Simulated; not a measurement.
BaHCl:

```
CELL_PARAMETERS angstrom
4.40800 0.00000 0.00000
0.00000 4.40800 0.00000
0.00000 0.00000 7.20200
ATOMIC_POSITIONS crystal
Ba 0.50000 0.00000 0.78500
Ba 0.00000 0.50000 0.21500
Cl 0.50000 0.00000 0.35000
Cl 0.00000 0.50000 0.65000
H 0.50000 0.50000 0.00000
H 0.00000 0.00000 0.00000
```

Base run:

| Quantity | Value |
| --- | --- |
| Program | unnamed code |
| Functional | LDA |
| Potentials or basis | built-in PAW |
| Cutoff | 420 eV |
| Density cutoff | 1680 eV |
| k mesh | 6 × 6 × 4 |
| Occupations | fixed |
| Spin | no spin polarisation |

Its results: band gap on the k mesh 2.99 eV, direct; pressure -3.1 GPa; largest force 0.213 eV/Å.

Question: The run is repeated on the same cell with these changes: functional from LDA to r2SCAN; cutoff from 420 eV to 500 eV; density cutoff from 1680 eV to 2000 eV; level from lda to r2scan. What comes out?

Answer: Band gap on the k mesh 3.65 eV, direct; pressure 0.1 GPa; largest force 0.368 eV/Å.

Caveats: spin-orbit coupling is left out, which moves the levels of the heavy elements; the PAW data sets come from PBE, with cores solved anew for the run's functional, which leaves a small shift of forces and pressure.

Not every run made on this cell is shown here.

Wall times with 6 atoms in the input: LDA band structure, 2.4 s; r2SCAN band structure, 6.5 s. They ran on 2 threads of AMD EPYC 7R13 (Zen 3). Launch command: `dft run input.yaml --threads 2 --pin off --max-ram 20275MiB --backend cpu --events-out ev --progress --plain --runs-dir out`. This isn't a like-for-like benchmark. The hosts were shared, and the program was a development build.
